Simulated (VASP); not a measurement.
A run of VASP 6.6.1:

INCAR

```
SYSTEM = TePd
ALGO = Fast
EDIFF = 1E-6
ENCUT = 520
GGA = PE
ISIF = 2
ISMEAR = 1
LASPH = .TRUE.
LCHARG = .FALSE.
LMAXMIX = 4
LREAL = .FALSE.
LWAVE = .FALSE.
NELM = 80
PREC = Accurate
SIGMA = 0.1
```

File KPOINTS:

```
k-points
0
G
  12 12 7
  0 0 0
```

Contents of POSCAR:

```
TePd                                    
1.0
    4.1588737265      0.0000000000      0.0000000000
   -2.0794368633      3.6016902984      0.0000000000
    0.0000000000      0.0000000000      5.6116686931
  Te              Pd            
     2     2
Direct
     0.3333333332999970    0.6666666667000030    0.2500000000000000
     0.6666666667000030    0.3333333332999970    0.7500000000000000
     0.0000000000000000    0.0000000000000000    0.0000000000000000
     0.0000000000000000    0.0000000000000000    0.5000000000000000
```

KPOINTS_OPT

```
explicit points
168
Reciprocal
 0.0000000000  0.0000000000  0.0000000000 1
 0.0555555556  0.0000000000  0.0000000000 1
 0.1111111111  0.0000000000  0.0000000000 1
 0.1666666667  0.0000000000  0.0000000000 1
 0.2222222222  0.0000000000  0.0000000000 1
 0.2777777778  0.0000000000  0.0000000000 1
[... 160 lines left out ...]
 0.5000000000  0.0000000000  0.0315948800 1
 0.5000000000  0.0000000000 -0.0315948800 1
```

Potentials or basis: VASP PAW PBE potentials, release 64 (Te, Pd).

Run with:

```bash
$ cat potpaw_PBE.64/Te/POTCAR potpaw_PBE.64/Pd/POTCAR > POTCAR
$ mpirun -np 1 vasp_std > vasp.out
```

Hardware: 1 thread of Intel(R) Xeon(R) Platinum 8488C (Sapphire Rapids), with other jobs on the host.

Q: Estimate the wall time of this run.

A: Wall time 3.6 min on 1 thread of Intel(R) Xeon(R) Platinum 8488C (Sapphire Rapids), on a shared host, peak memory 0.34 GiB. Counts: scf iterations 41, k points 76.
